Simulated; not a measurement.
## How much do the gradients of MgH₂Se₂O₈ depend on the method?

Cell: a computed structure from the Materials Project (it need not be an observed phase) whose atoms were relaxed with PBE, the cell held.

```cif
data_MgH2Se2O8
_symmetry_space_group_name_H-M 'P2_1/c'
_symmetry_Int_Tables_number 14
_cell_length_a 5.2122
_cell_length_b 8.6906
_cell_length_c 8.5727
_cell_angle_alpha 90.000
_cell_angle_beta 118.470
_cell_angle_gamma 90.000
loop_
_atom_site_label
_atom_site_type_symbol
_atom_site_symmetry_multiplicity
_atom_site_Wyckoff_symbol
_atom_site_fract_x
_atom_site_fract_y
_atom_site_fract_z
Mg Mg 2 a 0.0000 0.0000 0.0000
H H 4 e 0.5612 0.9862 0.3462
Se Se 4 e 0.3346 0.8186 0.7851
O11 O 4 e 0.6899 0.0802 0.3971
O13 O 4 e 0.3436 0.3514 0.5432
O17 O 4 e 0.9405 0.3680 0.6837
O21 O 4 e 0.6960 0.1366 0.7800
```

One atom of each set is listed.

First run. Method: Kohn–Sham DFT, PBE, plane waves and PAW, scalar-relativistic, 420 eV cutoff, Γ-centred 5×3×3 k-points, Fermi–Dirac smearing 0.02 eV.

```json
{"site": "Mg", "V_zz (10²¹ V/m²)": "0.70", "η": "0.28"}
{"site": "H", "V_zz (10²¹ V/m²)": "2.60", "η": "0.21"}
{"site": "Se", "V_zz (10²¹ V/m²)": "6.29", "η": "0.41"}
{"site": "O11", "V_zz (10²¹ V/m²)": "-15.69", "η": "0.97"}
{"site": "O13", "V_zz (10²¹ V/m²)": "18.20", "η": "0.16"}
{"site": "O17", "V_zz (10²¹ V/m²)": "18.32", "η": "0.05"}
{"site": "O21", "V_zz (10²¹ V/m²)": "18.01", "η": "0.26"}
```

Second run. The same atoms and settings, except that the functional is r2SCAN and the cutoff is 500 eV.

Question: Given the first result, estimate the second.

Answer: 

```csv
site,V_zz,η,change of V_zz
Mg,0.71,0.28,+0.01
H,2.50,0.22,-0.10
Se,7.02,0.39,+0.73
O11,-16.21,0.98,-0.52
O13,18.80,0.15,+0.60
O17,18.91,0.04,+0.59
O21,18.58,0.24,+0.57
```

The largest change of V_zz is on Se, from 6.29 to 7.02. In per cent, |V_zz| changes by +2 on Mg, -4 on H, +12 on Se, +3 on O (all sites that start above 0.5).

For the second run: At this cell the principal stresses reach 5 GPa in size with r2SCAN, which can matter for small gradients. The largest force is 0.7 eV/Å, so the atoms aren't at the calculated equilibrium and relaxing them would move these values.

Time and hardware: of two timed runs behind this (inputs of 26 atoms), the shorter took 1.8 min of wall time and the longer 2.5 min, on one thread of Arm Neoverse V2. Launch command: `dft run input.yaml --threads 1 --pin off --max-ram 3072MiB --backend cpu --events-out ev --progress --plain --runs-dir out`. The hosts were shared, so the times are rough. The program was a development build.
